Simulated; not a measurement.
## Structures of Rb₃Ag: which is lowest?

Plane-wave DFT with scalar-relativistic PAW potentials, cutoff 500 eV, Γ-centred meshes chosen by cell and gap, Gaussian smearing with energies taken to zero width. Every cell was relaxed (cell and atoms) in a run of its own, within the symmetry of its start. Functional: r2SCAN.

Relaxed structures (starts from databases or built by putting these elements on another compound's sites):
A. Fm-3m, 4 atoms in the computed cell, a = 9.460 Å; sites (symmetry × multiplicity) Rb -43m × 8 + m-3m × 4, Ag m-3m × 4; start: built
B. Pm-3m, 4 atoms in the computed cell, a = 6.057 Å; sites (symmetry × multiplicity) Rb 4/mm.m × 3, Ag m-3m × 1; start: database

Problem. Rank them by energy. Could pressure change the order?

Solution.
```tsv
structure	group	E − E(lowest) (meV/atom)	V (Å³/atom)	gap on mesh (eV)
B	Pm-3m	0.0	55.56	0.00
A	Fm-3m	14.4	52.91	0.00
```

B is lowest, 14 meV/atom under A. A is denser by 2.65 Å³/atom, so pressure favours it: ΔE/ΔV, with ΔE in eV and 1 eV/Å³ = 160.2 GPa, gives about 0.9 GPa for equal enthalpy if both cells were rigid, a rough figure since the two compress differently. Other structures may lie lower than all of these, and vibrations aren't counted.

Timing: of two timed runs behind this (r2SCAN cell relaxation; inputs of 4 atoms), the shorter took 47 s of wall time and the longer 2.4 min, on one thread of Arm Neoverse V2 (where recorded). Launch command: `dft run input.yaml --threads 1 --pin off --max-ram 2560MiB --backend cpu --events-out ev --progress --plain --runs-dir out`. Some hosts were shared with other jobs. The program was a development build.
